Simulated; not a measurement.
Relaxed structure of CO on the (101) surface of TaN, one molecule per 45.0 Å² (the molecule's atoms stand last):

```
CELL_PARAMETERS angstrom
5.85703 0.00000 0.00000
-2.92851 7.67623 0.00000
0.00000 0.00000 25.17802
ATOMIC_POSITIONS crystal
Ta 0.21597 0.93193 0.31774
Ta 0.21597 0.43193 0.31774
Ta 0.71597 0.93193 0.31774
Ta 0.71597 0.43193 0.31774
N 0.85916 0.71832 0.33034
N 0.85916 0.21832 0.33034
N 0.35916 0.71832 0.33034
N 0.35916 0.21832 0.33034
Ta 0.07513 0.65025 0.39334
Ta 0.07513 0.15025 0.39334
Ta 0.57513 0.65025 0.39334
Ta 0.57513 0.15025 0.39334
N 0.71832 0.43664 0.40594
N 0.71832 0.93664 0.40594
N 0.21832 0.43664 0.40594
N 0.21832 0.93664 0.40594
Ta 0.93604 0.37148 0.46941
Ta 0.93589 0.87010 0.47026
Ta 0.43660 0.37251 0.46980
Ta 0.43452 0.86988 0.47028
N 0.57767 0.15597 0.48089
N 0.57602 0.65613 0.48393
N 0.07965 0.15590 0.48082
N 0.07803 0.65436 0.48322
Ta 0.79196 0.08174 0.54397
Ta 0.79783 0.58155 0.54766
Ta 0.29737 0.09185 0.54433
Ta 0.28684 0.57741 0.54736
N 0.44824 0.90123 0.55485
N 0.44500 0.38170 0.55507
N 0.95547 0.90035 0.55490
N 0.94141 0.37107 0.55158
C 0.02427 0.59817 0.61227
O 0.19981 0.58730 0.63578
```

The calculation used DFT PBE+D3(BJ), scalar-relativistic, plane waves, PAW. Settings: cutoff 420 eV, Γ-centred mesh 4×3×1 on the computed 34-atom cell, Gaussian smearing of 0.10 eV; no spin polarisation. A dipole correction removes the field between periodic images along c.

The slab and the molecular layer are also computed alone at these places.

**Question.** How does the adsorption energy per molecule split into interaction and deformation?

**Answer.** E_ads = -1.979 eV: interaction of the rigid parts -2.579 eV, deformation of the slab +0.289 eV, deformation of the molecule with its lateral interactions +0.311 eV.

**Question.** How much charge moves across the plane at z = 14.70 Å, midway between slab and molecule?

**Answer.** About 0.13 electrons a cell move up to the molecule; half the integral of |Δρ| is 0.86 e.

The reference crystal is a form of TaN, which isn't its usual structure.

Wall time of the runs, where recorded: PBE+D3(BJ) cell relaxation (2 atoms), 9.6 s on 4 threads; PBE+D3(BJ) single point (3 runs, 2 to 34 atoms), 2.1 to 33 s each on 4 threads; PBE+D3(BJ) relaxation (4 runs, 2 to 34 atoms), 44 s to 30 min each on 1 to 4 threads. They ran on Intel Xeon 6975P-C (Granite Rapids), where recorded. Launch command of the longest: `dft run input.yaml --threads 4 --pin off --max-ram 10240MiB --backend cpu --events-out ev --progress --plain --runs-dir out`. Each time covers all that its run computed. Some hosts were shared with other jobs. The program was a development build.
